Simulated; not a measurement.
# WO2: from the listed structure to its properties, part 3 of 3

The task, for WO2: find the equilibrium cell and compute bands, density of states and charges.

DFT PBE, scalar-relativistic, plane waves, PAW. The steps go on from the part before.

## 7. Static run: bands, density of states and charges

File input.yaml:

```yaml
crystal:
  lattice:
    - [2.6999279861, 0.0, -0.0087261847]
    - [0.0, 4.9966817156, 0.0]
    - [-2.6837781816, 0.0, 5.0055061497]
  atoms:
    - { symbol: W, position: [0.0, 0.5, 0.0] }
    - { symbol: W, position: [0.0, 0.0, 0.5] }
    - { symbol: O, position: [0.7195144488, 0.7195461364, 0.2195143048] }
    - { symbol: O, position: [0.2804855512, 0.2195461364, 0.2804856952] }
    - { symbol: O, position: [0.2804855512, 0.2804538636, 0.7804856952] }
    - { symbol: O, position: [0.7195144488, 0.7804538636, 0.7195143048] }
basis:
  ecutwfc: 420
kpoints:
  mp_grid: { grid: [14, 8, 14] }
  band_path:
    path:
      - [[0.0, 0.0, 0.0], [1.0e-08, 0.0, 0.50000621], [1.0e-08, 0.49999378, 0.50000621], [0.0, 0.0, 0.0], [0.5, 0.0, -0.5], [0.50000001, 0.0, 6.21e-06], [0.50000001, 0.49999378, 6.21e-06], [0.5, 0.0, -0.5]]
      - [[1.0e-08, 0.0, 0.50000621], [0.50000001, 0.0, 6.21e-06]]
      - [[1.0e-08, 0.49999378, 0.50000621], [0.50000001, 0.49999378, 6.21e-06]]
    npoints: 14
hamiltonian:
  xc: pbe
scf:
  occupations: { method: gaussian, width: 0.1 }
  n_extra_bands: 15
output:
  forces: true
  stress: true
  eigenvalues: true
  populations: true
  dos: { projected: true, de: 0.02, nscf_kmesh: { grid: [21, 12, 21] } }
  bader: true
  write_density: true
  write_potential: true
  elf: true
  volumetric_format: npy
```

Launch:

```sh
$ dft run input.yaml --threads 1 --pin off --max-ram 2560MiB --backend cpu --events-out ev --progress --plain --runs-dir out
```

What it wrote:

```text
Warning: the atoms were moved onto the symmetric positions of the space group found under crystal.symmetry.tolerance 1.0e-5 (fractional; no operation is sought that the atoms, as they stand in a round, miss by more than twice it, and no atom is moved by as much as it), and the run uses the moved positions. Before a round's move an operation carried an atom to 7.78e-7 Å from where it should land, the largest such distance. Atom 2 (counting from 0) moved farthest, by 3.89e-7 Å; the longest move in fractions of the cell, of whichever atom, is 0.01 of the tolerance, in 1 round. To run the atoms as typed, lower crystal.symmetry.tolerance until the operations that they miss are no longer found, or set crystal.symmetry.detect: false (a key that needs symmetry detection or time reversal refuses this as the deck is read). The positions used, in the order of the run's atom list: position: [0.0, 0.5, 0.0]; position: [0.0, 0.0, 0.5]; position: [0.7195143048, 0.7195461364, 0.2195143048]; position: [0.2804856952, 0.2195461364, 0.2804856952]; position: [0.2804856952, 0.2804538636, 0.7804856952]; position: [0.7195143048, 0.7804538636, 0.7195143048]; The lattice was moved too: crystal.lattice misses the space group found at crystal.symmetry.tolerance 1.0e-5 in a digit that the deck types, which is why this is a warning: making the lattice exact moves one of its numbers by a whole unit of that number's last typed decimal, or more. The operation that it misses by the most changes a squared length by the fraction 7.18e-8. The run uses the lattice that is a stretch of the typed one, with no rotation, onto the one that keeps every operation to a double's rounding (on a very oblique basis the stretch itself rounds by more); the deck's lattice vector that moved farthest moved by 1.02e-7 Å. To run the lattice as typed, set crystal.symmetry.tolerance under 7.17e-8, the least fraction by which an operation that the lattice misses changes a squared length (the same key also sets how far an atom may lie from its image, so lowering it can lose operations that the atoms keep only within it), or set crystal.symmetry.detect: false, as for the atoms. crystal.lattice made exact, in Å and degrees: [[2.6999279859433876, 1.0759543259771364e-23, -0.008726233156675015], [1.991197178987758e-23, 4.9966817156, -1.2871379889734989e-25], [-2.683778271122573, -1.082390198787071e-23, 5.005506198446521]]. Pasted over the deck's crystal.lattice, beside positions in fractional coordinates, it runs the same cell (given as lengths and angles, that cell in the form's own orientation, a rigid turn of the misfit's size from the one run here, for which a checkpoint.post_process_only pass over this run's state can be refused: where this run relaxes nothing, give such a pass this deck's own crystal.lattice, as typed; behind a relaxation, as crystal.lattice, the state's own cell, identity.cell in its checkpoint.json), and a matrix so pasted ends this notice, except on a very skew basis of the lattice, where the rounding of the pasted numbers themselves can read as a misfit: the cell is then moved again, and that move is told again. The lattice as run is in this notice's lattice.as_run_ang field (Run.prep()["deck_notices"] in Python, the deck_notice line of an events file, deck_notices of dft run --dry-run=json, or deck_notices in record.json in the deck's checkpoint.write directory).
Warning: RAYON_NUM_THREADS=1 ignored (pool sized by the plan → 1); use --threads N
scf.n_extra_bands = 15 over 26 filled bands (N_el = 52.0): the run solves 41 bands
Engine: dft, x86_64-unknown-linux-gnu
Pseudopotentials: kind: paw
Pseudopotential: W, paw, valence charge 14, recommended cutoff 420 eV (normal), W.paw
Pseudopotential: O, paw, valence charge 6, recommended cutoff 420 eV (normal), O.paw
Functional definition: PBE
  parameter kappa = 0.804
  parameter beta = 0.06672455060314922
  exchange = pbe_x(kappa = kappa, mu = beta*pi^2/3)
  correlation = pbe_c(beta = beta)
Crystal: 6 atoms, lattice volume = 67.411 Å³
Basis set: ecut = 420 eV, 1333 PW (Γ), exchange–correlation on 40×72×80 points (8 copies of the dense FFT grid, shifted against one another)
Bands: 41, of which v1, the nominal top of the filled ones, is band 26 counted from 1 (25 counted from 0)
Symmetry: 8 space group operations
Space group: Pnnm (ITA 58), of the structure as read, at distance tolerance 4.1e-5 Å
k-points: 320 of 1568
Non-local potential: W, projectors of the file, l = 0: 3, l = 1: 2, l = 2: 2, l = 3: 1
Non-local potential: O, projectors of the file, l = 0: 2, l = 1: 2, l = 2: 1
PAW form: soft (Blöchl's): semilocal exchange-correlation on the pseudo side does not see the compensation charge
PAW one-centre angular grid: W, 590 points (default); XC on 64 Gauss nodes
PAW one-centre angular grid: O, 110 points (default); XC on 64 Gauss nodes
Initial density: superposition of atomic densities (neutral atoms: chi_scale 0, normalization atom), corrected by the library's trained network
Initial wavefunctions: pseudopotential atomic-orbital guess
Functional: x = pbe(κ = 0.804, μ = 0.2195149727645171), c = pbe(β = 0.06672455060314922)
SCF iter   1: F=—  HF=-23040.624242 eV  |F-HF|=—  |Δ(HF+E_count)|=         —  Δρ=4.49e-3  dr2=7.85e-3  ethr=1.77e-3  ⟨swp⟩=5.6  Hψ=57202  notcnv=0  defer=870
preconditioner: auto → LDOS  [metal: Δε(μ)=0.002 eV  Ē_g=15.486 eV  σ=0.100 eV  W_gap=0.01  n_scr=14 (ndim 8)  ℏωp=27.1 eV  f_vac=0.052  D(μ)=1.38/eV (n_scr^D=8)  β→1.0]
SCF iter   2: F=—  HF=-23040.626000 eV  |F-HF|=—  |Δ(HF+E_count)|=   1.76e-3  Δρ=1.74e-3  dr2=1.56e-3  ethr=1.51e-5  ⟨swp⟩=2.2  Hψ=23781  notcnv=0  defer=1467
SCF iter   3: F=—  HF=-23040.625362 eV  |F-HF|=—  |Δ(HF+E_count)|=   6.38e-4  Δρ=2.70e-4  dr2=2.74e-5  ethr=3.01e-6  ⟨swp⟩=2.1  Hψ=17800  notcnv=0  defer=1467
SCF iter   4: F=—  HF=-23040.625315 eV  |F-HF|=—  |Δ(HF+E_count)|=   4.75e-5  Δρ=1.49e-4  dr2=1.17e-5  ethr=5.26e-8  ⟨swp⟩=2.2  Hψ=17781  notcnv=0  defer=1467
iter 5 did not close the SCF: its close was put off for the readings that it lacked (scf_convergence_deferred on its scf_iter line)
SCF iter   5: F=-23040.625313 eV  HF=-23040.625313 eV  |F-HF|=1.69e-7  |Δ(HF+E_count)|=   2.07e-6  Δρ=1.60e-5  dr2=6.92e-8  ethr=2.25e-8  ⟨swp⟩=2.0  Hψ=15029  notcnv=0  defer=1467
SCF iter   6: F=-23040.625313 eV  HF=-23040.625313 eV  |F-HF|=7.29e-9  |Δ(HF+E_count)|=   1.95e-7  Δρ=3.51e-6  dr2=3.41e-9  ethr=1.33e-10  ⟨swp⟩=12.9  Hψ=97063  notcnv=0
SCF 1 converged in 6 iterations: F = -23040.625313 eV  dr2 = 3.41e-9
NSCF: frozen V_eff on 129 k-points
NSCF: frozen V_eff on 847 k-points
SCF converged after 6 iterations
Free energy (F): -23040.625313 eV
Harris-Foulkes:  -23040.625313 eV  (|F-HF|=7.29e-9)
Internal energy: -23040.618487 eV  (E = F + TS)
E sigma→0 (E₀):  -23040.621900 eV
Entropy (-TS):   -0.006826 eV (-1.138 meV/atom)
Fermi energy:    14.123107 eV
--- Per-component energies (eV) ---
  E_band       = -353.400139
  E_kinetic    = 1600.615651
  E_local      = -3155.036292  (includes V_loc(G=0)·N_el)
  E_nonlocal   = 191.801089
  E_hartree    = 1126.191797
  E_xc         = -826.189368
  E_vxc        = -850.514080  (∫ρ·V_xc dr)
  E_paw        = -17757.224857  (= ΣΔE_a)
  E_vpaw       = -392.659007  (= ΣTr[D̂ρ^β])
  E_aug_tail   = 0.009815  (compensation charges beyond the density's cutoff)
  E_ewald      = -4220.786321
  E_smearing   = -0.006826  (= −TS)
  E_closure    = -0.000000  (closes the sum)
  Σ components = -23040.625313   (vs F -23040.625313, Δ=0.00e0)
--- Forces (eV/Å), atoms counted from 1 ---
  atom   1  W     -0.00000000     0.00000000     0.00000000
  atom   2  W     -0.00000000    -0.00000000     0.00000000
  atom   3  O     -0.00000004    -0.00008342    -0.00001387
  atom   4  O      0.00000004    -0.00008342     0.00001387
  atom   5  O      0.00000004     0.00008342     0.00001387
  atom   6  O     -0.00000004     0.00008342    -0.00001387
  max |Σ_I F_I| component: 3.47e-18 eV/Å
--- Stress (GPa, compression-positive) ---
       -0.002071      -0.000000      -0.000005
       -0.000000       0.002676      -0.000000
       -0.000005      -0.000000      -0.003578
  P = ⅓ Tr σ = -0.0010 GPa (-0.010 kbar)
--- Band table (eV; the first three rows and the last of 320) ---
  k-point 0: bands = ["-61.3531", "-61.3501", "-25.7933", "-25.7933", "-25.6430", "-25.6430", "-25.0476", "-25.0301", "-7.1093", "-6.1419", "-5.2510", "-5.2509", "4.4634", "4.9874", "5.8723", "8.3985", "8.3986", "8.5367", "8.5367", "10.2676", "10.3338", "10.3338", "10.9350", "11.0715", "11.1918", "11.3113", "13.6495", "15.4189", "15.4190", "17.4818", "17.6536", "17.8231", "19.4084", "19.4085", "21.7928", "22.4416", "22.4419", "25.1251", "25.3636", "25.4713", "29.1477"]
  k-point 1: bands = ["-61.3531", "-61.3502", "-25.7923", "-25.7922", "-25.6442", "-25.6441", "-25.0474", "-25.0303", "-7.0903", "-6.1338", "-5.2777", "-5.2630", "4.5077", "5.0202", "5.9052", "8.3321", "8.3525", "8.5429", "8.5452", "10.1909", "10.2557", "10.2730", "10.9052", "11.1640", "11.1775", "11.3814", "13.7270", "15.4524", "15.4592", "17.5184", "17.6005", "17.8839", "19.3758", "19.3804", "21.7104", "22.4173", "22.5086", "25.1160", "25.3476", "25.4838", "28.8591"]
  k-point 2: bands = ["-61.3530", "-61.3503", "-25.7892", "-25.7890", "-25.6476", "-25.6474", "-25.0468", "-25.0309", "-7.0338", "-6.1103", "-5.3547", "-5.2982", "4.6370", "5.1170", "6.0036", "8.1468", "8.2138", "8.5610", "8.5692", "9.8443", "10.1711", "10.2235", "10.8215", "11.1234", "11.3622", "11.5356", "13.9368", "15.5484", "15.5726", "17.4310", "17.6437", "18.0593", "19.2822", "19.2989", "21.5112", "22.3333", "22.6664", "25.0976", "25.2734", "25.5524", "28.3206"]
  k-point 319: bands = ["-61.2786", "-61.2786", "-26.1298", "-26.1298", "-25.6520", "-25.6520", "-25.4762", "-25.4762", "-6.1114", "-6.1114", "-4.9119", "-4.9119", "5.4056", "5.4056", "5.5721", "5.5721", "7.9441", "7.9441", "8.9509", "8.9509", "9.1502", "9.1502", "10.1355", "10.1355", "12.7215", "12.7215", "15.6334", "15.6334", "17.6803", "17.6803", "18.4835", "18.4835", "21.9578", "21.9578", "22.9423", "22.9423", "25.2644", "25.2644", "25.8324", "25.8324", "28.1268"]
--- Löwdin populations: 6 sites ---
  site symbol       q [e]
     0      W     12.6411
     1      W     12.6411
     2      O      6.6260
     3      O      6.6260
     4      O      6.6260
     5      O      6.6260
  spilling = 0.004115 (of n_electrons = 52.000000)
--- Bader charges: 6 sites ---
  site symbol  charge [e]  shift [e]
     0      W      2.2670     0.0006
     1      W      2.2669     0.0006
     2      O     -1.1335     0.0003
     3      O     -1.1335     0.0003
     4      O     -1.1335     0.0003
     5      O     -1.1335     0.0003
  estimated error of the sums over rays = 2.2e-4 e
```

Run time: 3.1 min. Hardware: 1 thread of Intel Xeon Platinum 8488C (Sapphire Rapids), shared host; peak memory 1.5 GiB.

By site:

| atom | Löwdin electrons | Bader charge (e) | Bader volume (Å³) |
| --- | --- | --- | --- |
| W1 | 12.64 | +2.27 | 10.8 |
| W2 | 12.64 | +2.27 | 10.8 |
| O3 | 6.63 | -1.13 | 11.5 |
| O4 | 6.63 | -1.13 | 11.5 |
| O5 | 6.63 | -1.13 | 11.5 |
| O6 | 6.63 | -1.13 | 11.5 |

The Löwdin counts miss 0.21 of the 52 electrons, which the atomic orbitals do not span, so they are no charges.

From bands.tsv, the levels nearest the Fermi level at the path's corners, in eV from the Fermi level:

```tsv
point	band 23	band 24	band 25	band 26	band 27	band 28	band 29	band 30
Γ	-3.19	-3.05	-2.93	-2.81	-0.47	1.30	1.30	3.36
X	-3.69	-3.69	-2.07	-2.07	1.61	1.61	2.14	2.14
M	-3.50	-3.50	-2.96	-2.96	1.34	1.34	2.11	2.11
Γ	-3.19	-3.05	-2.93	-2.81	-0.47	1.30	1.30	3.36
Z	-4.31	-4.31	0.38	0.38	0.98	0.98	3.98	3.98
R	-3.99	-3.99	-1.40	-1.40	1.51	1.51	3.56	3.56
A	-3.69	-3.69	-0.20	-0.20	0.57	0.57	3.99	3.99
Z	-4.31	-4.31	0.38	0.38	0.98	0.98	3.98	3.98
X	-3.69	-3.69	-2.07	-2.07	1.61	1.61	2.14	2.14
R	-3.99	-3.99	-1.40	-1.40	1.51	1.51	3.56	3.56
M	-3.50	-3.50	-2.96	-2.96	1.34	1.34	2.11	2.11
A	-3.69	-3.69	-0.20	-0.20	0.57	0.57	3.99	3.99
```

Counts of states by energy window (eV from the Fermi level), total and by projection:

| from | to | total | W 5d | O 2p |
| --- | --- | --- | --- | --- |
| -8 | -7 | 3.75 | 1.01 | 2.58 |
| -7 | -6 | 3.75 | 0.75 | 2.81 |
| -6 | -5 | 4.70 | 0.79 | 3.76 |
| -5 | -4 | 4.81 | 0.62 | 4.10 |
| -4 | -3 | 2.81 | 0.15 | 2.63 |
| -3 | -2 | 0.69 | 0.46 | 0.21 |
| -2 | -1 | 1.01 | 0.74 | 0.23 |
| -1 | 0 | 2.36 | 1.89 | 0.41 |
| 0 | 1 | 1.87 | 1.45 | 0.36 |
| 1 | 2 | 3.69 | 2.81 | 0.76 |
| 2 | 3 | 1.52 | 1.05 | 0.37 |
| 3 | 4 | 1.77 | 1.24 | 0.21 |
| 4 | 5 | 3.00 | 1.86 | 0.53 |
| 5 | 6 | 2.47 | 1.37 | 0.60 |

Below -8 eV lie 28 or so more states.

Density in a lattice plane of the grid's cell (edges 5.00 and 5.68 Å, at 0.000 of the third edge), which holds W.

Ten even steps from ' ' (0.02 e/Å³) to '@' (5.28 e/Å³):
```
              ..==%%@@@@@@##==..            
                ::==**##**==::..            
                ....::::::............      
          ........            ....::::..    
        ....::::..            ....::::..    
        ....::::..              ........    
::::............                      ....::
##**==::..                          ..::==**
@@@@%%==..                          ..==%%@@
##@@@@++..                          ..++@@@@
@@@@%%==..                          ..==%%@@
##**==::..                          ..::==**
::::....                      ............::
      ........              ..::::....      
      ..::::....            ..::::....      
      ..::::....            ........        
        ............::::::....              
              ..::==**##**==::              
              ..==##@@@@@@%%==..            
              ..++@@%%##%%@@++..            
```
Columns run along the first of these edges and rows up along the second, over one cell in 22 and 20 even steps from the bottom left corner. Atoms in the plane (fractional): W at (0.50, 1.00), W at (1.00, 0.50).

ELF in the same plane.

Ten even steps from ' ' (0.00) to '@' (0.80):
```
          ....==%%%%**==**%%**--::------..  
        ....::::==##%%%%%%##--::==####**==::
      ..--==++==::--==++==--::++%%@@@@%%**--
..  ..--**%%%%%%**--::....::==##@@@@@@@@##==
....::++##@@@@@@@@**--....::++%%@@@@@@@@**--
....::==##@@@@@@@@##==..  ..--**%%%%%%**--::
++==::::++%%@@@@%%**--..    ..--==++==::::==
%%%%**--::==**##**==::        ....::::==##%%
==**%%**--::------..            ....==##%%**
  --%%%%==::....              ....::==%%%%--
==**%%##==....            ..------::--**%%**
%%%%##==::::....        ::==**##**==::--**%%
++==::::==++==--..    ..--**%%@@@@%%++::::==
..::--**%%%%%%**--..  ..==##@@@@@@@@##==::..
..--**@@@@@@@@%%++::....--**@@@@@@@@##++::..
..==##@@@@@@@@##==::....::--**%%%%%%**--..  
  --**%%@@@@%%++::--==++==--::==++==--..    
  ::==**####==::--##%%%%%%##==::::....      
    ..------::--**%%**==**%%%%==....        
        ......==%%%%::  ::%%%%==......      
```
Columns run along the first of these edges and rows up along the second, over one cell in 22 and 20 even steps from the bottom left corner. Atoms in the plane (fractional): W at (0.50, 1.00), W at (1.00, 0.50).

Both are smooth fields of the valence electrons: close to the nuclei they are not physical.

Maxima of ELF outside the ion cores: 0.83 beside O, off the lines to its neighbours, 0.6 Å from O; 0.83 in the shell around O, 0.6 Å from O.

## 8. Summary of results

The summary covers parts 1 to 3. Changes of volume or cell count from the first structure of part 1.

```
                                                               quantity                                                                      value
                                                           relaxed cell  a = 4.997 Å, b = 4.997 Å, c = 2.700 Å, α = 90.00°, β = 90.00°, γ = 90.00°
                                                   space group (0.01 Å)                                                         P4_2/mnm (No. 136)
                                                                 volume                                                              11.24 Å³/atom
formation energy (elements from runs with the same settings, not shown)                                                              -1.85 eV/atom
                                                                    gap                                                               none (metal)
                                              states at the Fermi level                                                       1.42 per eV per cell
                                                          Bader charges                                                         W +2.27, O -1.13 e
                       step 5, run with total_charge 6 (against step 4)                                converged, 8 SCF cycles; not a sound result
```

In words: The relaxed volume is 9.7 % smaller than at the start. The shape changed too: the edges of the input's cell moved by -16.0, +3.3, -1.4 %. It comes out metallic. Of the projected weight within 0.25 eV of the Fermi level, the largest part is W 5d (79 %). Bader charges reach 2.3 e, so charge transfer in this metal is strong. These runs have no spin-orbit coupling; with W it would split and shift bands. A spin-polarised run here lost its starting moments, which speaks against magnetism, though one start doesn't rule it out.
